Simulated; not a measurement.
**Nb2N: properties at the relaxed cell**

Aim: for Nb2N, see how the gap depends on the functional.

Program: the unnamed code. Level of theory: DFT PBE, scalar-relativistic, plane waves, PAW. These are calculated values, not measurements.

2 further runs of the same task are left out: 1 that didn't finish, 1 set aside as unsound or not needed.

### 1 Starting point

The structure is trigonal, space group P-3m1 (No. 164). The conventional cell has a = 3.141 Å, b = 3.141 Å, c = 4.846 Å, α = 90.00°, β = 90.00°, γ = 120.00°. Around Nb (site symmetry 3m) lie 3 N at 2.17 Å. N (site symmetry -3m) has 6 Nb at 2.17 Å as nearest neighbours.

Coordinates:

```cif
data_structure
_symmetry_space_group_name_H-M 'P 1'
_symmetry_Int_Tables_number 1
_cell_length_a 3.1412
_cell_length_b 3.1412
_cell_length_c 4.8460
_cell_angle_alpha 90.000
_cell_angle_beta 90.000
_cell_angle_gamma 120.000
_cell_volume 41.41
loop_
_atom_site_label
_atom_site_type_symbol
_atom_site_fract_x
_atom_site_fract_y
_atom_site_fract_z
_atom_site_occupancy
Nb1 Nb 0.66667 0.33333 0.25338 1
Nb2 Nb 0.33333 0.66667 0.74662 1
N1 N 0.00000 0.00000 0.50000 1
```

It goes back to an entry of the Materials Project, which need not be the stable form.

It is the result of an earlier relaxation at this level (volume 13.80 Å³/atom; gap on the mesh: none (metal)).

### 2 Level of theory: HSE06

Contents of input.yaml:

```yaml
crystal:
  lattice:
    - [3.1411976733, 0.0, 0.0]
    - [-1.5705988366, 2.7203569834, 0.0]
    - [0.0, 0.0, 4.8459821901]
  atoms:
    - { symbol: Nb, position: [0.6666666667, 0.3333333333, 0.2533830548] }
    - { symbol: Nb, position: [0.3333333333, 0.6666666667, 0.7466169452] }
    - { symbol: "N", position: [0.0, 0.0, 0.5] }
basis:
  ecutwfc: 420
kpoints:
  mp_grid: { grid: [9, 9, 6] }
  band_path:
    path:
      - [[0.0, 0.0, 0.0], [0.5, 0.0, 0.0], [0.33333333, 0.33333333, 0.0], [0.0, 0.0, 0.0], [0.0, 0.0, 0.5], [0.5, 0.0, 0.5], [0.33333333, 0.33333333, 0.5], [0.0, 0.0, 0.5]]
      - [[0.5, 0.0, 0.5], [0.5, 0.0, 0.0]]
      - [[0.33333333, 0.33333333, 0.5], [0.33333333, 0.33333333, 0.0]]
    npoints: 4
hamiltonian:
  xc: hse06
scf:
  occupations: { method: gaussian, width: 0.1 }
output:
  forces: true
  stress: true
  eigenvalues: true
  populations: true
  dos: { projected: true, de: 0.02 }
  bader: false
  write_density: true
  write_potential: true
  elf: true
  volumetric_format: npy
```

The run is started by

```console
$ dft run input.yaml --threads 2 --pin off --max-ram 5120MiB --backend cpu --events-out ev --progress --plain --runs-dir out
```

The program printed:

```text
Warning: output.stress: scf.convergence.dr2_threshold = 1e-7 eV (the SCF's general default) is looser than the 3e-10 eV advised for a printed stress (1e-10 eV for each atom of the cell: 3). What an SCF threshold leaves in a stress goes as its square root, and in the free energy as the threshold itself, and one threshold admits the most on a small cell: of the crystals measured, under no hybrid functional and no lock of the moments, on runs that ended without the residual-converged pass, on stresses that held no estimate of that error, the worst erred by over 100 MPa in a component at 1e-7 eV an atom and by under 5 at 1e-10. Set scf.convergence.dr2_threshold to 3e-10 eV or tighter. The threshold is an SCF's pass mark: one that does not reach it within its budget of iterations ends unconverged, or closes short of it on a stop that the run arms, and scf.convergence.dr2_threshold's page says what that costs each kind of run
Warning: output.stress: scf.exx.energy_threshold = 1e-6 eV is looser than the 3e-8 eV advised for a stress under a hybrid functional (1e-8 eV for each atom of the cell: 3). Every SCF of the exchange loop can meet its threshold on dr2 while the loop round them stops early: no threshold on dr2 bounds what that leaves in the stress. Set scf.exx.energy_threshold to 3e-8 eV or tighter. The threshold is the loop's pass mark: a loop that does not reach it within its budget of cycles ends unconverged, and scf.exx.energy_threshold's page has the law
Warning: RAYON_NUM_THREADS=2 ignored (pool sized by the plan → 2); use --threads N
Engine: dft, aarch64-unknown-linux-gnu
Pseudopotentials: kind: paw
Pseudopotential: Nb, paw, valence charge 13, recommended cutoff 420 eV (normal), Nb.paw
Pseudopotential: N, paw, valence charge 5, recommended cutoff 420 eV (normal), N.paw
Functional definition: HSE06
  parameter a = 0.25
  parameter omega = 0.11/bohr
  exchange = pbe_x - a*pbe_x_sr(omega) + a*exact_x_sr(omega)
  correlation = pbe_c
Crystal: 3 atoms, lattice volume = 41.410 Å³
Basis set: ecut = 420 eV, 797 PW (Γ), exchange–correlation on 48×48×72 points (8 copies of the dense FFT grid, shifted against one another)
Bands: 20, of which v1, the nominal top of the filled ones, is band 16 counted from 1 (15 counted from 0)
Symmetry: 12 space group operations
Space group: P-3m1 (ITA 164), of the structure as read, at distance tolerance 3.5e-5 Å
k-points: 62 of 486
Non-local potential: Nb, projectors of the file, l = 0: 3, l = 1: 2, l = 2: 2, l = 3: 1
Non-local potential: N, projectors of the file, l = 0: 2, l = 1: 2, l = 2: 1
PAW form: soft (Blöchl's): semilocal exchange-correlation on the pseudo side does not see the compensation charge
PAW frozen core: Nb, regenerated for the run's functional, and the local potential with it (the file was generated under x = pbe(κ = 0.804, μ = 0.2195149727645171), c = pbe(β = 0.06672455060314922))
PAW frozen core: N, regenerated for the run's functional, and the local potential with it (the file was generated under x = pbe(κ = 0.804, μ = 0.2195149727645171), c = pbe(β = 0.06672455060314922))
PAW one-centre angular grid: Nb, 590 points (default); XC on 64 Gauss nodes
PAW one-centre angular grid: N, 110 points (default); XC on 64 Gauss nodes
Initial density: superposition of atomic densities (neutral atoms: chi_scale 0, normalization atom), corrected by the library's trained network
Initial wavefunctions: pseudopotential atomic-orbital guess
Functional: x = pbe(κ = 0.804, μ = 0.2195149727645171), c = pbe(β = 0.06672455060314922), warm-up for x = pbe(κ = 0.804, μ = 0.2195149727645171) + 0.25 (exact − pbe) at short range (hse, ω = 0.20786987370883472 Å⁻¹), c = pbe(β = 0.06672455060314922); HSE06 as pw.x's `hse` composes it (authors' and Libxc's form: `xc: wpbeh`)
SCF iter   1: F=—  HF=-9491.025326 eV  |F-HF|=—  |Δ(HF+E_count)|=         —  Δρ=5.05e-3  dr2=5.99e-3  ethr=1.77e-3  ⟨swp⟩=5.0  Hψ=4903  notcnv=0
preconditioner: auto → Kerker (q_TF=auto, 2.600 Å⁻¹)  [metal: Δε(μ)=0.064 eV  Ē_g=7.471 eV  σ=0.100 eV  W_gap=0.34  n_scr=10 (ndim 8)  ℏωp=22.3 eV  f_vac=0.000  D(μ)=0.94/eV (n_scr^D=2)]
SCF iter   2: F=—  HF=-9491.025723 eV  |F-HF|=—  |Δ(HF+E_count)|=   3.96e-4  Δρ=2.92e-3  dr2=2.36e-3  ethr=1.93e-5  ⟨swp⟩=3.0  Hψ=2632  notcnv=0
iter 3 solved again at ethr=2.53e-7 eV; its pass at ethr=7.62e-6 eV (dr2=7.85e-5 eV) is discarded
SCF iter   3: F=—  HF=-9491.025728 eV  |F-HF|=—  |Δ(HF+E_count)|=   5.07e-6  Δρ=4.54e-4  dr2=7.94e-5  ethr=2.53e-7  ⟨swp⟩=3.8  Hψ=5015  notcnv=0
SCF iter   4: F=—  HF=-9491.025719 eV  |F-HF|=—  |Δ(HF+E_count)|=   8.64e-6  Δρ=1.08e-4  dr2=6.43e-6  ethr=2.53e-7  ⟨swp⟩=3.0  Hψ=2346  notcnv=0
SCF iter   5: F=—  HF=-9491.025719 eV  |F-HF|=—  |Δ(HF+E_count)|=   6.03e-7  Δρ=3.23e-5  dr2=5.02e-7  ethr=2.07e-8  ⟨swp⟩=3.2  Hψ=2565  notcnv=0
SCF iter   6: F=—  HF=-9491.025719 eV  |F-HF|=—  |Δ(HF+E_count)|=   5.52e-8  Δρ=8.91e-6  dr2=2.94e-8  ethr=1.62e-9  ⟨swp⟩=3.2  Hψ=2649  notcnv=0
SCF iter   7: F=—  HF=-9491.025719 eV  |F-HF|=—  |Δ(HF+E_count)|=   2.82e-9  Δρ=2.20e-6  dr2=1.79e-9  ethr=9.47e-11  ⟨swp⟩=3.4  Hψ=2708  notcnv=0
SCF iter   8: F=-9491.025719 eV  HF=-9491.025719 eV  |F-HF|=1.82e-11  |Δ(HF+E_count)|=  4.91e-11  Δρ=4.44e-7  dr2=5.93e-11  ethr=5.79e-12  ⟨swp⟩=3.1  Hψ=2605  notcnv=0
SCF 1 converged in 8 iterations: F = -9491.025719 eV  dr2 = 5.93e-11
Initial density: handed on by an earlier stage of this run
Initial wavefunctions: those handed on with the density
Functional: x = pbe(κ = 0.804, μ = 0.2195149727645171) + 0.25 (exact − pbe) at short range (hse, ω = 0.20786987370883472 Å⁻¹), c = pbe(β = 0.06672455060314922); HSE06 as pw.x's `hse` composes it (authors' and Libxc's form: `xc: wpbeh`)
Exchange kernel: α = 0.2500, screened, ω = 0.2079 Å⁻¹, Wigner–Seitz truncation, v(0) = 1046.9212 eV·Å³, q-mesh 9×9×6, nearest image of the exchange supercell L = 28.27 Å, pair-density grid 15×15×24, without the augmentation charges, whose exchange is taken in its separable form by FFT convolution over the k-point mesh (sized by the pseudopotential files, 20×20×36 at the most), smooth part of the exact exchange by density-matrix convolution
Frozen-core exchange: fock
iter 1 solved again at ethr=1.55e-4 eV; its pass at ethr=1.00e-1 eV (dr2=4.80e-2 eV) is discarded
SCF iter   1: F=—  HF=-9495.094619 eV  |F-HF|=—  |Δ(HF+E_count)|=         —  Δρ=1.12e-2  dr2=6.77e-2  ethr=1.55e-4  ⟨swp⟩=4.0  Hψ=5499  notcnv=0
preconditioner: auto → Kerker (q_TF=auto, 2.600 Å⁻¹)  [metal: Δε(μ)=0.071 eV  Ē_g=8.898 eV  σ=0.100 eV  W_gap=0.37  n_scr=10 (ndim 8)  ℏωp=22.3 eV  f_vac=0.000  D(μ)=0.69/eV (n_scr^D=2)]
SCF iter   2: F=—  HF=-9495.074738 eV  |F-HF|=—  |Δ(HF+E_count)|=   1.99e-2  Δρ=6.26e-3  dr2=2.41e-2  ethr=1.55e-4  ⟨swp⟩=3.0  Hψ=2565  notcnv=0
SCF iter   3: F=—  HF=-9495.066659 eV  |F-HF|=—  |Δ(HF+E_count)|=   8.08e-3  Δρ=1.00e-3  dr2=1.62e-3  ethr=5.78e-5  ⟨swp⟩=3.0  Hψ=3216  notcnv=0
SCF iter   4: F=—  HF=-9495.080321 eV  |F-HF|=—  |Δ(HF+E_count)|=   1.37e-2  Δρ=1.61e-3  dr2=1.37e-3  ethr=7.64e-7  ⟨swp⟩=5.0  Hψ=3861  notcnv=0
SCF iter   5: F=—  HF=-9495.079782 eV  |F-HF|=—  |Δ(HF+E_count)|=   5.39e-4  Δρ=2.65e-4  dr2=1.20e-4  ethr=7.64e-7  ⟨swp⟩=4.0  Hψ=3383  notcnv=0
SCF iter   6: F=—  HF=-9495.080271 eV  |F-HF|=—  |Δ(HF+E_count)|=   4.90e-4  Δρ=3.69e-4  dr2=7.22e-5  ethr=1.77e-7  ⟨swp⟩=4.0  Hψ=3132  notcnv=0
SCF iter   7: F=-9495.080245 eV  HF=-9495.080246 eV  |F-HF|=1.00e-6  |Δ(HF+E_count)|=   2.52e-5  Δρ=3.07e-5  dr2=5.89e-6  ethr=1.77e-7  ⟨swp⟩=3.0  Hψ=2683  notcnv=0
SCF 2 stopped early in 7 iterations: F = -9495.080245 eV  dr2 = 5.89e-6
  Residual-converged pass: ⟨swp⟩=4.0  Hψ=3961  notcnv=0  max |occ|·‖R‖ = 6.5e-6 eV (tolerance 6.7e-6 eV)  dr2=5.97e-6  dr2_onsite=2.97e-8  max |Δocc| = 2.4e-8
hybrid outer 1: dexx = +1.619e-2 eV, tail = 2.80e-5 eV
Exchange kernel: α = 0.2500, screened, ω = 0.2079 Å⁻¹, Wigner–Seitz truncation, v(0) = 1046.9212 eV·Å³, q-mesh 9×9×6, nearest image of the exchange supercell L = 28.27 Å, pair-density grid 15×15×24, without the augmentation charges, whose exchange is taken in its separable form by FFT convolution over the k-point mesh (sized by the pseudopotential files, 20×20×36 at the most), smooth part of the exact exchange by density-matrix convolution
Frozen-core exchange: fock
SCF iter   1: F=—  HF=-9495.080100 eV  |F-HF|=—  |Δ(HF+E_count)|=         —  Δρ=1.18e-4  dr2=6.67e-6  ethr=4.52e-7  ⟨swp⟩=4.6  Hψ=3244  notcnv=0
preconditioner: auto → Kerker (q_TF=auto, 2.600 Å⁻¹)  [metal: Δε(μ)=0.084 eV  Ē_g=8.812 eV  σ=0.100 eV  W_gap=0.44  n_scr=10 (ndim 8)  ℏωp=22.3 eV  f_vac=0.000  D(μ)=0.71/eV (n_scr^D=2)]
SCF iter   2: F=—  HF=-9495.080099 eV  |F-HF|=—  |Δ(HF+E_count)|=   1.73e-6  Δρ=2.20e-5  dr2=5.30e-7  ethr=2.00e-8  ⟨swp⟩=3.5  Hψ=2719  notcnv=0
SCF iter   3: F=—  HF=-9495.080101 eV  |F-HF|=—  |Δ(HF+E_count)|=   2.72e-6  Δρ=3.09e-5  dr2=4.50e-7  ethr=5.16e-10  ⟨swp⟩=4.1  Hψ=3693  notcnv=0
SCF iter   4: F=—  HF=-9495.080101 eV  |F-HF|=—  |Δ(HF+E_count)|=   1.11e-7  Δρ=7.28e-6  dr2=8.33e-8  ethr=5.16e-10  ⟨swp⟩=4.0  Hψ=2775  notcnv=0
SCF iter   5: F=—  HF=-9495.080101 eV  |F-HF|=—  |Δ(HF+E_count)|=   3.14e-7  Δρ=8.43e-6  dr2=3.27e-8  ethr=6.82e-11  ⟨swp⟩=4.1  Hψ=3364  notcnv=0
SCF iter   6: F=—  HF=-9495.080101 eV  |F-HF|=—  |Δ(HF+E_count)|=   8.14e-9  Δρ=5.74e-7  dr2=1.08e-8  ethr=6.82e-11  ⟨swp⟩=3.6  Hψ=2712  notcnv=0
SCF iter   7: F=—  HF=-9495.080102 eV  |F-HF|=—  |Δ(HF+E_count)|=   4.69e-8  Δρ=1.70e-6  dr2=1.08e-9  ethr=1.00e-12  ⟨swp⟩=4.8  Hψ=3637  notcnv=0
SCF iter   8: F=-9495.080102 eV  HF=-9495.080102 eV  |F-HF|=1.38e-10  |Δ(HF+E_count)|=   8.40e-9  Δρ=8.42e-7  dr2=2.58e-10  ethr=1.00e-12  ⟨swp⟩=4.1  Hψ=2977  notcnv=0
SCF 3 converged in 8 iterations: F = -9495.080102 eV  dr2 = 2.58e-10
  Residual-converged pass: ⟨swp⟩=3.0  Hψ=2636  notcnv=0  max |occ|·‖R‖ = 2.6e-7 eV (tolerance 2.7e-7 eV)  dr2=2.57e-10  dr2_onsite=9.99e-12  max |Δocc| = 3.1e-13
hybrid outer 2: dexx = +4.685e-6 eV, tail = 8.39e-9 eV, Δε = 1.77e-3 eV (about 2.98e-5 eV left of the loop's levels), ΔF = 1.23e-2 eV/Å (tail 8.15e-4)
NSCF: frozen V_eff on 39 k-points
hybrid SCF converged: 2 outer / 15 inner (+8 warm-up), last move |dexx| = 4.68e-6 eV, tail = 8.39e-9 eV
Stability not checked: this state was not tested for a lower state beside it, because the functional holds exact exchange (a hybrid, or Hartree-Fock), whose exchange loop this test does not read (fock_operator; see scf.lower_state_search)
Free energy (F): -9495.080102 eV
Frozen-core exchange: fock
Harris-Foulkes:  -9495.080102 eV  (|F-HF|=1.38e-10)
Internal energy: -9495.076573 eV  (E = F + TS)
E sigma→0 (E₀):  -9495.078338 eV
Entropy (-TS):   -0.003528 eV (-1.176 meV/atom)
Fermi energy:    18.267002 eV
--- Per-component energies (eV) ---
  E_band       = -180.496531
  E_kinetic    = 917.468074
  E_local      = -1576.198646  (includes V_loc(G=0)·N_el)
  E_nonlocal   = 277.320029
  E_hartree    = 495.036010
  E_xc         = -330.556748
  E_vxc        = -400.491836  (∫ρ·V_xc dr)
  E_exx        = -85.736699  (= α·E_x^exact, valence–valence)
  E_paw        = -6270.967492  (= ΣΔE_a)
  E_vpaw       = -217.193106  (= ΣTr[D̂ρ^β])
  E_aug_tail   = 0.000110  (compensation charges beyond the density's cutoff)
  E_ewald      = -2920.583922
  E_core_change = -0.857290  (= ΣΔE_core)
  E_smearing   = -0.003528  (= −TS)
  E_closure    = 0.000000  (closes the sum)
  Σ components = -9495.080102   (vs F -9495.080102, Δ=0.00e0)
--- Forces (eV/Å), atoms counted from 1 ---
  atom   1  Nb     0.00000000    -0.00000000     0.37636967
  atom   2  Nb     0.00000000     0.00000000    -0.37636967
  atom   3  N     -0.00000000     0.00000000     0.00000000
  max |Σ_I F_I| component: 5.55e-17 eV/Å
--- Stress (GPa, compression-positive) ---
       -7.374674      -0.000000       0.000000
       -0.000000      -7.374674      -0.000000
        0.000000      -0.000000      -5.970785
  P = ⅓ Tr σ = -6.9067 GPa (-69.067 kbar)
--- Band table (eV; the first three rows and the last of 62) ---
  k-point 0: bands = ["-41.3958", "-41.1975", "-16.7000", "-15.7252", "-15.7252", "-15.5730", "-15.5730", "-15.3989", "-0.3665", "9.6096", "11.3721", "11.3721", "14.0527", "17.7418", "17.8597", "17.8597", "18.5099", "18.5099", "18.9204", "19.7206"]
  k-point 1: bands = ["-41.3832", "-41.2105", "-16.6242", "-15.7152", "-15.7152", "-15.5831", "-15.5831", "-15.4888", "-0.3222", "9.5345", "11.3289", "11.3289", "14.3158", "17.2374", "17.5409", "17.5409", "18.8322", "18.8322", "19.4627", "20.1463"]
  k-point 2: bands = ["-41.3494", "-41.2452", "-16.4190", "-15.7217", "-15.6880", "-15.6880", "-15.6104", "-15.6104", "-0.2327", "9.3918", "11.2474", "11.2474", "14.9821", "16.5156", "17.1018", "17.1018", "19.6696", "19.6696", "20.1515", "20.7987"]
  k-point 61: bands = ["-41.1993", "-41.1993", "-16.4118", "-16.4118", "-16.3220", "-16.1206", "-15.5976", "-15.5976", "0.1579", "10.3549", "10.3549", "11.4426", "15.9974", "16.3267", "16.3267", "18.6321", "18.8203", "18.8203", "22.5031", "22.5031"]
--- Löwdin populations: 3 sites ---
  site symbol       q [e]
     0     Nb     12.6028
     1     Nb     12.6028
     2      N      5.6031
  spilling = 0.006170 (of n_electrons = 31.000000)
```

Wall time 18 min (2 threads of Arm Neoverse N1, shared host); peak memory 2.9 GiB.

Per atom:

```csv
atom,Löwdin electrons
Nb1,12.60
Nb2,12.60
N3,5.60
```

The Löwdin counts miss 0.19 of the 31 electrons, which the atomic orbitals do not span, so they are no charges.

From bands.tsv, the levels nearest the Fermi level at the path's corners, in eV from the Fermi level:

```
point  band 12  band 13  band 14  band 15  band 16  band 17  band 18  band 19
    Γ    -6.89    -4.21    -0.53    -0.41    -0.41     0.24     0.24     0.65
    M    -6.91    -4.68    -2.68    -1.45     1.95     2.35     3.60     3.60
    K    -6.66    -3.50    -2.96    -2.96     1.87     1.87     3.05     3.31
    Γ    -6.89    -4.21    -0.53    -0.41    -0.41     0.24     0.24     0.65
    A    -7.06    -2.54    -2.43    -1.34    -1.34     2.11     2.11     2.16
    L    -6.79    -3.41    -2.17    -1.85     0.34     0.94     2.91     3.23
    H    -6.82    -2.27    -1.94    -1.94     0.36     0.55     0.55     4.24
    A    -7.06    -2.54    -2.43    -1.34    -1.34     2.11     2.11     2.16
    L    -6.79    -3.41    -2.17    -1.85     0.34     0.94     2.91     3.23
    M    -6.91    -4.68    -2.68    -1.45     1.95     2.35     3.60     3.60
    H    -6.82    -2.27    -1.94    -1.94     0.36     0.55     0.55     4.24
    K    -6.66    -3.50    -2.96    -2.96     1.87     1.87     3.05     3.31
```

States per cell in windows of 1 eV, from dos.tsv and pdos.tsv (zero at the Fermi level):

```
from  to  total  Nb 5s  Nb 4d  N 2p
  -8  -7   2.58   0.10   0.81  1.59
  -7  -6   1.63   0.01   0.51  1.07
  -6  -5   0.00   0.00   0.00  0.00
  -5  -4   0.23   0.00   0.22  0.00
  -4  -3   1.76   0.25   1.36  0.06
  -3  -2   2.36   0.24   1.87  0.13
  -2  -1   1.61   0.13   1.30  0.09
  -1   0   1.00   0.01   0.93  0.05
   0   1   1.39   0.01   1.23  0.12
```

The solved bands begin to run out at 1.5 eV, so nothing above is shown.

A further 20 or so states lie below the table's range.

Density in a lattice plane of the grid's cell (edges 3.14 and 4.85 Å, at 0.000 of the third edge), which holds N.

Ten even steps from '0' (0.14 e/Å³) to '9' (3.53 e/Å³):
```
0000000000000000
0000000000000000
0000000010000000
0000001111100000
0000001121100000
1000001111100000
2211000111000112
6542100000001245
9963100000001369
9984210000012489
9963100000001369
6542100000001245
2211000111000112
1000001111100000
0000001121100000
0000001111100000
0000000010000000
0000000000000000
0000000000000000
0000000000000000
```
Columns run along the first of these edges and rows up along the second, over one cell in 16 and 20 even steps from the bottom left corner. Atoms in the plane (fractional): N at (0.00, 0.50).

ELF in the same plane.

Ten even steps from '0' (0.05) to '9' (0.80):
```
5544433222334445
4433221111122334
3322111222111223
2221112343211122
4321113444211123
7753112343211357
9986311222113689
9999631111136999
3589852111258985
0279963212369972
3589852111258985
9999631111136999
9986311222113689
7753112343211357
4321112444311123
2221112343211122
3322111222111223
4433221111122334
5544433222334445
5555544333445555
```
Columns run along the first of these edges and rows up along the second, over one cell in 16 and 20 even steps from the bottom left corner. Atoms in the plane (fractional): N at (0.00, 0.50).

Both are smooth fields of the valence electrons: close to the nuclei they are not physical.

Maxima of ELF outside the ion cores: 0.80 in the shell around N, 0.7 Å from N; 0.76 between the atoms, 1.8 Å from Nb.

(Part 1 of 3 ends here.)
